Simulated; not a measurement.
## LaB2Rh2C under changes of volume

One of the cells (13.161 Å³/atom); the others are scaled copies at fixed shape and fractional positions:

```
La Rh C B
1.0
    -1.95224    1.95224    5.17988
     1.95224   -1.95224    5.17988
     1.95224    1.95224   -5.17988
La Rh C B
1 2 1 2
Cartesian
  0.0000 0.0000 0.0000
  0.0000 1.9522 2.5899
  1.9522 0.0000 2.5899
  0.0000 0.0000 5.1799
  0.0000 0.0000 6.6817
  0.0000 0.0000 3.6780
```

The cell comes from a database or a generator and needn't be the stable form of this composition.

```yaml
Program: an electronic-structure code
Functional: PBE
Potentials_or_basis: built-in PAW
Cutoff: "420 eV (not typed: the program's choice for these potentials)"
k_mesh: 10 × 10 × 10
Occupations: fermi-dirac, width 0.05 eV
Spin: no spin polarisation
```

| volume (Å³/atom) | energy over the lowest point (meV/atom) | pressure (GPa) | largest force (eV/Å) |
| --- | --- | --- | --- |
| 12.371 | 25.67 | 12.2 | 0.453 |
| 12.635 | 9.79 | 7.3 | 0.329 |
| 12.898 | 1.48 | 2.9 | 0.209 |
| 13.161 | 0.00 | -1.0 | 0.093 |
| 13.424 | 4.65 | -4.6 | 0.018 |
| 13.688 | ? | ? | ? |
| 13.951 | 29.93 | -10.6 | 0.229 |

Problem. What does the run at 13.688 Å³/atom give?

Solution. Energy over the lowest point 14.81 meV/atom; pressure -7.7 GPa; largest force 0.126 eV/Å.

Worked out: A Birch-Murnaghan fit of order 3 (a polynomial in V^(-2/3)) to the other rows has its minimum at 13.09 Å³/atom with B0 = V·E''(V) = 191 GPa and B' = 4.2 at fixed shape and positions, which overstates the stiffness. It gives 14.82 meV/atom at 13.688 Å³/atom, against the run's 14.81, and -dE/dV = -7.7 GPa, against -7.7.

Energies are extrapolated to zero smearing.

Run times: 7 timed runs behind this (PBE single point; inputs of 6 atoms) took 3.5 to 6 s of wall time each (median 3.7 s), on 2 threads of Intel Xeon Platinum 8581C (Emerald Rapids). Launch command: `dft run input.yaml --threads 2 --pin off --max-ram 5120MiB --backend cpu --events-out ev --progress --plain --runs-dir out`. The hosts were shared, so the times are rough. The program was a development build.
